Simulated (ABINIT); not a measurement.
Wanted: the native input for an ABINIT 10.8.3 (patched build) run.

```
Task                                            : equation of state
Functional                                      : PBE
Potentials or basis                             : JTH PAW PBE v2.0
Cutoff                                          : 544 eV
k mesh                                          : 9 × 9 × 5
Occupations                                     : fermi-dirac, width 0.05 eV
Spin                                            : no spin polarisation
Fine-grid cutoff                                : 1088.46 eV
Exchange and correlation inside the PAW spheres : full angular mesh (pawxcdev 0, this build's default; the released program takes 1)
```

Crystal: TiS2.

```
Ti S
1.0
     3.41200    0.00000    0.00000
    -1.70600    2.95488    0.00000
     0.00000    0.00000    5.69500
Ti S
1 2
Direct
  0.00000 0.00000 0.00000
  0.66667 0.33333 0.75000
  0.33333 0.66667 0.25000
```

These files were run (other wordings do the same):

run.abi

```
# Datasets: one volume each
ndtset 7
getwfk -1
scalecart1 3*0.9795861087
scalecart2 3*0.9864848297
scalecart3 3*0.9932883884
scalecart4 3*1.0000000000
scalecart5 3*1.0066227096
scalecart6 3*1.0131594038
scalecart7 3*1.0196128224

# Pseudopotentials
pp_dirpath "./"
pseudos "Ti.GGA_PBE-JTH.xml, S.GGA_PBE-JTH.xml"

# Structure
acell 3*1.0
rprim
     6.4477455372     0.0000000000     0.0000000000
    -3.2238727686     5.5839114323     0.0000000000
     0.0000000000     0.0000000000    10.7619902797
ntypat 2
znucl 22 16
natom 3
typat 1 2 2
xred
     0.0000000000     0.0000000000     0.0000000000
     0.6666666667     0.3333333333     0.7500000000
     0.3333333333     0.6666666667     0.2500000000

# Plane-wave basis
ecut 544.227725 eV
pawecutdg 40.0

# k points
kptopt 1
ngkpt 9 9 5
nshiftk 1
shiftk 0.0 0.0 0.0

# Exchange and correlation
ixc 11

# Bands and occupations
nband 16
occopt 3
tsmear 0.00183747

# SCF cycle
nstep 100
tolvrs 1.0e-9

# Output
iomode 3
prtwf 1
prtden 0
prteig 0
prtebands 0
```

Potentials or basis: JTH PAW PBE v2.0.

The run is started by

```bash
$ abinit run.abi > log 2>&1
```

Results of the run:

```
Equilibrium volume                        : 19.24 Å³/atom
Bulk modulus at fixed shape and positions : 96 GPa
Pressure derivative of the bulk modulus   : 4.1
```

Caveat: pressures at fixed basis lie under the slope of the energies; the cell was scaled at fixed shape and fractional positions, which overstates the stiffness of a crystal with free parameters, most of all of layers and chains.

It took 5.8 min on 1 thread of Arm Neoverse V1 (shared host), peak memory 0.18 GiB.
